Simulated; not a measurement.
## Cancellation of cutoff errors in NbIr3

Computed with an electronic-structure code, DFT PBEsol, scalar-relativistic, plane waves, PAW.

```xyz
4
Lattice="3.8900 0.0000 0.0000 0.0000 3.8900 0.0000 0.0000 0.0000 3.8900" Properties=species:S:1:pos:R:3 pbc="T T T"
Nb    0.0000    0.0000    0.0000
Ir    0.0000    1.9450    1.9450
Ir    1.9450    0.0000    1.9450
Ir    1.9450    1.9450    0.0000
```

```
Γ-centred k-mesh : 12×12×12
occupation rule  : Gaussian smearing, 0.1 eV
spin treatment   : unpolarised
```

A second cell has all atoms moved and the lattice slightly strained:

```yaml
crystal:
  lattice:
    - [3.89086, 0.02149, 0.00354]
    - [0.02149, 3.91676, -0.02955]
    - [0.00354, -0.02955, 3.91085]
  atoms:
    - { symbol: Nb, position: [0.00896, 0.99778, 0.00664] }
    - { symbol: Ir, position: [0.98224, 0.51034, 0.50772] }
    - { symbol: Ir, position: [0.49880, 0.03201, 0.48740] }
    - { symbol: Ir, position: [0.51723, 0.49813, 0.99707] }
```

It ran on a 8×8×8 mesh, another than the first cell's, which shifts the difference by nearly the same amount at every cutoff. Both were run at several values of the cutoff; energies per atom at zero smearing, errors against the largest value (420 eV), which isn't proved converged itself.

| cutoff | error, first cell (meV) | error, second cell (meV) |
| --- | --- | --- |
| 250 eV | 1275.61 | 1277.69 |
| 300 eV | 135.60 | 139.10 |
| 350 eV | 7.78 | 7.86 |

Q: At the largest value the second cell lies 57.96 meV/atom above the first. What is the error of that difference at each value, and where does each quantity come within 1 meV/atom?

A: The error of the difference is the second cell's error less the first's:
```json
{"cutoff": "250 eV", "difference (meV)": "60.04", "its error (meV)": "2.08"}
{"cutoff": "300 eV", "difference (meV)": "61.47", "its error (meV)": "3.51"}
{"cutoff": "350 eV", "difference (meV)": "58.05", "its error (meV)": "0.08"}
```

No value below the largest brings the first cell's total energy within 1 meV/atom, while the difference is there from 350 eV on. Most of the error cancels, by a factor of about 96 in the median. A missing short wave mostly misdescribes the region near each nucleus, which both cells share; what doesn't cancel comes largely from the change of volume and bonding.

1 further run of this set isn't shown.

Cost: 8 timed runs behind this (PBEsol single point; inputs of 4 atoms) needed 2.4 to 23 s of wall time each (median 9.2 s), on 2 threads (processor not recorded). The program was a development build.
